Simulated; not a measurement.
Write a Python script for the program's Python interface that makes an equation of state with a fit of LaSe, space group Fm-3m. Settings (first run): PBEsol, PAW, cutoff 260 eV, 8×8×8 k-points, Fermi-Dirac smearing of 0.01 eV.

```xyz
2
Lattice="0.0000 3.0300 3.0300 3.0300 0.0000 3.0300 3.0300 3.0300 0.0000" Properties=species:S:1:pos:R:3 pbc="T T T"
La    0.0000    0.0000    0.0000
Se    3.0300    3.0300    3.0300
```

The script, `run_eos.py`:
```python
import logging
import sys
import warnings

import dft as az
from ase.eos import EquationOfState
from ase.units import GPa
import numpy as np

logging.basicConfig(stream=sys.stdout, format="[%(levelname)s] %(message)s")
log = logging.getLogger("run")
log.setLevel(logging.INFO)

VECTORS = np.array([
    [0.0, 3.03, 3.03],
    [3.03, 0.0, 3.03],
    [3.03, 3.03, 0.0],
])
SITES = [
    ("La", (0.0, 0.0, 0.0)),
    ("Se", (0.5, 0.5, 0.5)),
]


def make_crystal(cell):
    crystal = az.Crystal(lattice=az.Lattice.of(cell))
    for symbol, position in SITES:
        crystal = crystal.atom(symbol, position)
    return crystal


def main() -> None:
    warnings.simplefilter("ignore", az.DeckWarning)

    volumes, energies, pressures = [], [], []
    for scale in np.linspace(0.92, 1.08, 7):
        cell = VECTORS * scale ** (1 / 3)
        model = (
            make_crystal(cell).calculation()
            .functional("PBEsol")
            .basis(260)
            .occupations("fermi_dirac", width=0.01)
            .mixing("msr1", beta=0.7)
            .eigensolver("auto", mixed_precision=False)
            .scf(tolerance=1e-08)
            .kpoints(8, 8, 8)
            .stress()
        )
        summary = model.run(threads=1, backend="cpu").report
        volumes.append(abs(np.linalg.det(cell)) / len(SITES))
        energies.append(summary["free_energy_ev"] / len(SITES))
        pressures.append(np.trace(summary["stress_gpa"]) / 3)
        log.info(f"V = {volumes[-1]:8.4f} A^3/atom  F = {energies[-1]:.5f} eV/atom  P = {pressures[-1]:8.3f} GPa")

    eos = EquationOfState(volumes, energies, eos="birchmurnaghan")
    v0, e0, bulk = eos.fit()
    log.info(f"V0 = {v0:.4f} A^3/atom, E0 = {e0:.5f} eV/atom, B = {bulk / GPa:.1f} GPa")
    eos.plot("eos.png")


if __name__ == "__main__":
    main()
```

Output of `python run_eos.py`:
```text
[INFO] V =  25.5927 A^3/atom  F = -5794.52528 eV/atom  P =    5.769 GPa
[INFO] V =  26.3345 A^3/atom  F = -5794.54858 eV/atom  P =    3.020 GPa
[INFO] V =  27.0763 A^3/atom  F = -5794.55558 eV/atom  P =    0.741 GPa
[INFO] V =  27.8181 A^3/atom  F = -5794.55408 eV/atom  P =   -1.423 GPa
[INFO] V =  28.5599 A^3/atom  F = -5794.54312 eV/atom  P =   -3.279 GPa
[INFO] V =  29.3018 A^3/atom  F = -5794.52518 eV/atom  P =   -4.896 GPa
[INFO] V =  30.0436 A^3/atom  F = -5794.50010 eV/atom  P =   -6.118 GPa
[INFO] V0 = 27.2823 A^3/atom, E0 = -5794.55677 eV/atom, B = 81.8 GPa
[WARNING] findfont: Failed to find font weight semibold for DejaVu Sans, now using 700.
```

The settings weren't tested for convergence. The cutoff lies under the one recommended for these potentials. Under the recommended cutoff a pressure can be off by several GPa, even in sign. For a metal this k-point mesh is coarse: on a finer one energies can move by several to tens of meV an atom and pressures by half a GPa or more, differences at one mesh by less. The program warned that this SCF threshold is loose for forces or stresses. Pressure is positive in compression. The starting cell is as deposited in a crystallographic database; the results hold for this polymorph, which needn't be the stable one. The script silences the warnings on its input, which a real study should read. Finished in 11 s on 1 thread of Intel(R) Xeon(R) Processor @ 2.30GHz, on a shared host, peak memory 0.5 GiB.
